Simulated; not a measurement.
## Relaxing MoCl2

Computed with DFT PBE, scalar-relativistic, plane waves, PAW.

The start is a database structure of MoCl2, space group Cmce (No. 64).

Input of the last, converged step (default PAW datasets):

```yaml
crystal:
  lattice:
    - [7.8993138204, -5.7937141994, 0.0]
    - [7.8993138204, 5.7937141994, 0.0]
    - [0.0, 0.0, 11.5872597725]
  atoms:
    - { symbol: Mo, position: [0.6176007902, 0.6176007902, 0.5] }
    - { symbol: Mo, position: [0.6423956091, 0.3576043909, 0.5711951324] }
    - { symbol: Mo, position: [0.3576043909, 0.6423956091, 0.4288048676] }
    - { symbol: Mo, position: [0.8576043909, 0.1423956091, 0.0711951324] }
    - { symbol: Mo, position: [0.0712103304, 0.9287896696, 0.1423950879] }
    - { symbol: Mo, position: [0.8823992098, 0.8823992098, 0.0] }
    - { symbol: Mo, position: [0.4287896696, 0.5712103304, 0.6423950879] }
    - { symbol: Mo, position: [0.9287896696, 0.0712103304, 0.8576049121] }
    - { symbol: Mo, position: [0.1423956091, 0.8576043909, 0.9288048676] }
    - { symbol: Mo, position: [0.1176007902, 0.1176007902, 0.0] }
    - { symbol: Mo, position: [0.5712103304, 0.4287896696, 0.3576049121] }
    - { symbol: Mo, position: [0.3823992098, 0.3823992098, 0.5] }
    - { symbol: Cl, position: [0.0424088879, 0.1787187517, 0.2034912228] }
    - { symbol: Cl, position: [0.5929033225, 0.1859490633, 0.4318521869] }
    - { symbol: Cl, position: [0.6859490633, 0.0929033225, 0.9318521869] }
    - { symbol: Cl, position: [0.6568931983, 0.3431068017, 0.1568855459] }
    - { symbol: Cl, position: [0.8212812483, 0.9575911121, 0.2034912228] }
    - { symbol: Cl, position: [0.9070966775, 0.3140509367, 0.9318521869] }
    - { symbol: Cl, position: [0.1787187517, 0.0424088879, 0.7965087772] }
    - { symbol: Cl, position: [0.7313370769, 0.7313370769, 0.0] }
    - { symbol: Cl, position: [0.3431068017, 0.6568931983, 0.8431144541] }
    - { symbol: Cl, position: [0.2313370769, 0.2313370769, 0.5] }
    - { symbol: Cl, position: [0.1568931983, 0.8431068017, 0.3431144541] }
    - { symbol: Cl, position: [0.5424088879, 0.6787187517, 0.2965087772] }
    - { symbol: Cl, position: [0.4070966775, 0.8140509367, 0.5681478131] }
    - { symbol: Cl, position: [0.8140509367, 0.4070966775, 0.4318521869] }
    - { symbol: Cl, position: [0.0929033225, 0.6859490633, 0.0681478131] }
    - { symbol: Cl, position: [0.1859490633, 0.5929033225, 0.5681478131] }
    - { symbol: Cl, position: [0.6787187517, 0.5424088879, 0.7034912228] }
    - { symbol: Cl, position: [0.9575911121, 0.8212812483, 0.7965087772] }
    - { symbol: Cl, position: [0.2686629231, 0.2686629231, 0.0] }
    - { symbol: Cl, position: [0.3140509367, 0.9070966775, 0.0681478131] }
    - { symbol: Cl, position: [0.7686629231, 0.7686629231, 0.5] }
    - { symbol: Cl, position: [0.8431068017, 0.1568931983, 0.6568855459] }
    - { symbol: Cl, position: [0.4575911121, 0.3212812483, 0.7034912228] }
    - { symbol: Cl, position: [0.3212812483, 0.4575911121, 0.2965087772] }
basis:
  ecutwfc: 420
kpoints:
  mp_grid: { grid: [4, 4, 4] }
hamiltonian:
  xc: pbe
scf:
  occupations: { method: gaussian, width: 0.02 }
output:
  forces: true
  stress: true
  eigenvalues: true
relax:
  adjacent_minimum: "off"
  f_tol: 0.01
  max_steps: 80
  cell: { stress_tol: 0.05 }
```

Launched as:

```bash
dft run input.yaml --threads 8 --pin off --max-ram 20480MiB --backend cpu --events-out ev --progress --plain --runs-dir out
```

The run took 57 s on 8 threads of Intel(R) Xeon(R) 6975P-C (Granite Rapids), on a shared host, peak memory 8.8 GiB.

The program printed at the end:

```
SCF converged after 7 iterations
Free energy (F): -85415.010243 eV
Harris-Foulkes:  -85415.010243 eV  (|F-HF|=8.73e-11)
Internal energy: -85415.010243 eV  (E = F + TS)
E sigma→0 (E₀):  -85415.010243 eV
Fermi energy:    4.753758 eV
--- Per-component energies (eV) ---
  E_band       = -4052.115436
  E_kinetic    = 9175.022180
  E_local      = -47716.488429  (includes V_loc(G=0)·N_el)
  E_nonlocal   = 2409.042332
  E_hartree    = 19702.610420
  E_xc         = -4766.992279
  E_vxc        = -5669.022709  (∫ρ·V_xc dr)
  E_paw        = -54241.287479  (= ΣΔE_a)
  E_vpaw       = -1655.893729  (= ΣTr[D̂ρ^β])
  E_aug_tail   = 0.002697  (compensation charges beyond the density's cutoff)
  E_ewald      = -9976.919685
  E_smearing   =  0.000000  (= −TS)
  E_closure    = 0.000000  (closes the sum)
  Σ components = -85415.010243   (vs F -85415.010243, Δ=0.00e0)
--- Forces (eV/Å), atoms counted from 1 ---
  atom   1  Mo    -0.00040558     0.00000000     0.00000000
  atom   2  Mo     0.00000000     0.00050408    -0.00104195
  atom   3  Mo     0.00000000    -0.00050408     0.00104195
  atom   4  Mo     0.00000000    -0.00050408    -0.00104195
  atom   5  Mo     0.00000000     0.00042947    -0.00081032
  atom   6  Mo     0.00040558     0.00000000     0.00000000
  atom   7  Mo     0.00000000    -0.00042947    -0.00081032
  atom   8  Mo     0.00000000    -0.00042947     0.00081032
  atom   9  Mo     0.00000000     0.00050408     0.00104195
  atom  10  Mo    -0.00040558     0.00000000     0.00000000
  atom  11  Mo     0.00000000     0.00042947     0.00081032
  atom  12  Mo     0.00040558     0.00000000     0.00000000
  atom  13  Cl    -0.00036597    -0.00005387     0.00093876
  atom  14  Cl     0.00053308    -0.00095400     0.00004096
  atom  15  Cl     0.00053308     0.00095400     0.00004096
  atom  16  Cl     0.00000000    -0.00053150     0.00045878
  atom  17  Cl     0.00036597    -0.00005387     0.00093876
  atom  18  Cl    -0.00053308     0.00095400     0.00004096
  atom  19  Cl    -0.00036597     0.00005387    -0.00093876
  atom  20  Cl     0.00194673     0.00000000     0.00000000
  atom  21  Cl     0.00000000     0.00053150    -0.00045878
  atom  22  Cl     0.00194673     0.00000000     0.00000000
  atom  23  Cl     0.00000000    -0.00053150    -0.00045878
  atom  24  Cl    -0.00036597    -0.00005387    -0.00093876
  atom  25  Cl    -0.00053308     0.00095400    -0.00004096
  atom  26  Cl    -0.00053308    -0.00095400     0.00004096
  atom  27  Cl     0.00053308    -0.00095400    -0.00004096
  atom  28  Cl     0.00053308     0.00095400    -0.00004096
  atom  29  Cl    -0.00036597     0.00005387     0.00093876
  atom  30  Cl     0.00036597     0.00005387    -0.00093876
  atom  31  Cl    -0.00194673     0.00000000     0.00000000
  atom  32  Cl    -0.00053308    -0.00095400    -0.00004096
  atom  33  Cl    -0.00194673     0.00000000     0.00000000
  atom  34  Cl     0.00000000     0.00053150     0.00045878
  atom  35  Cl     0.00036597     0.00005387     0.00093876
  atom  36  Cl     0.00036597    -0.00005387    -0.00093876
  max |Σ_I F_I| component: 3.31e-18 eV/Å
--- Stress (GPa, compression-positive) ---
        0.012610       0.000000       0.000000
        0.000000       0.003759       0.000000
        0.000000       0.000000       0.004441
  P = ⅓ Tr σ = 0.0069 GPa (0.069 kbar)
--- Relaxed structure (1 steps of the walk, 1 accepted, 1 SCFs on fresh bases) ---
  F+E_penalty+E_count = -85415.01024318 eV   max|allowed force component| = 1.947e-3 eV/Å   (the final SCF, on the basis selected at the relaxed cell)
  cell:  # Å, volume = 1060.6136 Å³
    - [7.899314, -5.793714, 0.0]
    - [7.899314, 5.793714, 0.0]
    - [0.0, 0.0, 11.587260]
  atoms:
    - { symbol: Mo, position: [0.617601, 0.617601, 0.500000] }
    - { symbol: Mo, position: [0.642396, 0.357604, 0.571195] }
    - { symbol: Mo, position: [0.357604, 0.642396, 0.428805] }
    - { symbol: Mo, position: [0.857604, 0.142396, 0.071195] }
    - { symbol: Mo, position: [0.071210, 0.928790, 0.142395] }
    - { symbol: Mo, position: [0.882399, 0.882399, 0.0] }
    - { symbol: Mo, position: [0.428790, 0.571210, 0.642395] }
    - { symbol: Mo, position: [0.928790, 0.071210, 0.857605] }
    - { symbol: Mo, position: [0.142396, 0.857604, 0.928805] }
    - { symbol: Mo, position: [0.117601, 0.117601, 0.0] }
    - { symbol: Mo, position: [0.571210, 0.428790, 0.357605] }
    - { symbol: Mo, position: [0.382399, 0.382399, 0.500000] }
    - { symbol: Cl, position: [0.042409, 0.178719, 0.203491] }
    - { symbol: Cl, position: [0.592903, 0.185949, 0.431852] }
    - { symbol: Cl, position: [0.685949, 0.092903, 0.931852] }
    - { symbol: Cl, position: [0.656893, 0.343107, 0.156886] }
    - { symbol: Cl, position: [0.821281, 0.957591, 0.203491] }
    - { symbol: Cl, position: [0.907097, 0.314051, 0.931852] }
    - { symbol: Cl, position: [0.178719, 0.042409, 0.796509] }
    - { symbol: Cl, position: [0.731337, 0.731337, 0.0] }
    - { symbol: Cl, position: [0.343107, 0.656893, 0.843114] }
    - { symbol: Cl, position: [0.231337, 0.231337, 0.500000] }
    - { symbol: Cl, position: [0.156893, 0.843107, 0.343114] }
    - { symbol: Cl, position: [0.542409, 0.678719, 0.296509] }
    - { symbol: Cl, position: [0.407097, 0.814051, 0.568148] }
    - { symbol: Cl, position: [0.814051, 0.407097, 0.431852] }
    - { symbol: Cl, position: [0.092903, 0.685949, 0.068148] }
    - { symbol: Cl, position: [0.185949, 0.592903, 0.568148] }
    - { symbol: Cl, position: [0.678719, 0.542409, 0.703491] }
    - { symbol: Cl, position: [0.957591, 0.821281, 0.796509] }
    - { symbol: Cl, position: [0.268663, 0.268663, 0.0] }
    - { symbol: Cl, position: [0.314051, 0.907097, 0.068148] }
    - { symbol: Cl, position: [0.768663, 0.768663, 0.500000] }
    - { symbol: Cl, position: [0.843107, 0.156893, 0.656886] }
    - { symbol: Cl, position: [0.457591, 0.321281, 0.703491] }
    - { symbol: Cl, position: [0.321281, 0.457591, 0.296509] }
```

Absolute energies hang on the potentials; compare differences alone.

The result has space group Cmce (No. 64). Mo on Wyckoff site d (4 atoms of the primitive cell) is coordinated by 5 Cl at 2.39–2.49 Å and 4 Mo at 2.62 Å; Mo on Wyckoff site f (4 atoms of the primitive cell) is coordinated by 5 Cl at 2.48–2.53 Å and 4 Mo at 2.61–2.62 Å; Mo on Wyckoff site f (4 atoms of the primitive cell) is coordinated by 5 Cl at 2.48–2.53 Å and 4 Mo at 2.61–2.62 Å; Cl on Wyckoff site g (8 atoms of the primitive cell) has 3 Mo at 2.48–2.49 Å.

Against the elements it lies at -1.002 eV/atom. Energies over the elements count from the elements' standard structures at the same level (Cl₂ as a molecule), with no empirical corrections.

Weakly bound directions are ill-defined at this level, which has no dispersion term.

Symmetry constrained the relaxation, so the result can be a saddle point.